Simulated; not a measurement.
**Notes on PdF3**

```
F Pd
1.0
     2.25943   -1.64610   -4.12528
     0.00000    2.79547   -4.12528
     3.23588    1.64610    4.12528
F Pd
6 2
Direct
  0.91700 0.58300 0.75000
  0.25000 0.91700 0.75000
  0.58300 0.25000 0.75000
  0.08300 0.41700 0.25000
  0.75000 0.08300 0.25000
  0.41700 0.75000 0.25000
  0.00000 0.00000 0.00000
  0.50000 0.50000 0.50000
```

Single point with r2SCAN, no spin polarisation. Cutoff 500 eV, PAW datasets, 8×8×8 Γ-centred k mesh, fermi-dirac filling (width 0.1 eV).

Electronic structure: It is a metal, with about 5.8 states/eV a cell as the mean within 0.25 eV of the Fermi level, mostly Pd d (61 %) and F p (34 %).
Forces: The largest is on F4 (and as large on other atoms): 0.39 eV/Å, components (0.18, -0.35, 0.00). It makes 66° with the line to a nearest neighbour, Pd8 at 2.03 Å.
Formation energy: -1.42 eV an atom against the elements' usual phases (free molecules for gases, crystals otherwise, with no correction for O₂ or N₂), so it is bound against them; other compounds may still compete. Relaxing would lower it.
Charges: Bader charges in e: Pd +1.62, F -0.54. In the mean Pd gives up most and F takes most.

Origin: a database entry at a rescaled volume. Caveats: many states at the Fermi level without spin polarisation, so a magnetic state may lie lower; the Fermi level lies in a narrow band between gaps, which spin or distortion may split.

Cost: the run behind this (8 atoms in its input) took 2.5 min (wall time) on one thread (processor not recorded). The program was a development build.
